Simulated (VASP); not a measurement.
A run of VASP 6.6.1 is set up as follows.

The input INCAR:

```
SYSTEM = LiO2
ALGO     = Normal         ! electronic algorithm
EDIFF    = 1E-7           ! SCF threshold, eV
ENCUT    = 520            ! plane-wave cutoff, eV
GGA      = PS             ! functional
ISIF     = 2              ! what is computed and relaxed
ISMEAR   = 0              ! smearing method
LASPH    = .True.         ! aspherical terms in the spheres
LCHARG   = .False.        ! write CHGCAR
LREAL    = .False.        ! projectors in reciprocal space
LWAVE    = .False.        ! write WAVECAR
NBANDS   = 14             ! bands
NELM     = 60             ! most SCF steps
PREC     = Accurate       ! precision mode
SIGMA    = 0.1            ! smearing width, eV
```

Contents of KPOINTS:

```
k-points
0
Gamma
  6 6 6
  0 0 0
```

Contents of POSCAR:

```
LiO2
1.0
    0.0000000000      2.3445000000      2.3445000000
    2.3445000000      0.0000000000      2.3445000000
    2.3445000000      2.3445000000      0.0000000000
Li O
1 2
Direct
    0.0000000000      0.0000000000      0.0000000000
    0.2500000000      0.2500000000      0.2500000000
    0.7500000000      0.7500000000      0.7500000000
```

Potentials or basis: VASP PAW PBE potentials, release 64 (Li_sv, O).

Launch:

```console
$ cat potpaw_PBE.64/Li_sv/POTCAR potpaw_PBE.64/O/POTCAR > POTCAR
$ mpirun -np 1 vasp_std > vasp.out
```

Q: Estimate the band gap on the k mesh.

A: None (metal or under the smearing width).

Caveat: the k mesh is coarse (spacing up to 0.39 Å⁻¹), so the values aren't converged; an odd number of electrons without spin polarisation forces a metal; a magnetic or distorted state may lie lower.

Timing: the PBEsol single point behind this (3 atoms in its input) needed 8.1 s of wall time on one MPI rank of Intel Xeon Platinum 8375C (Ice Lake). The host was shared with other jobs, which can slow a run.
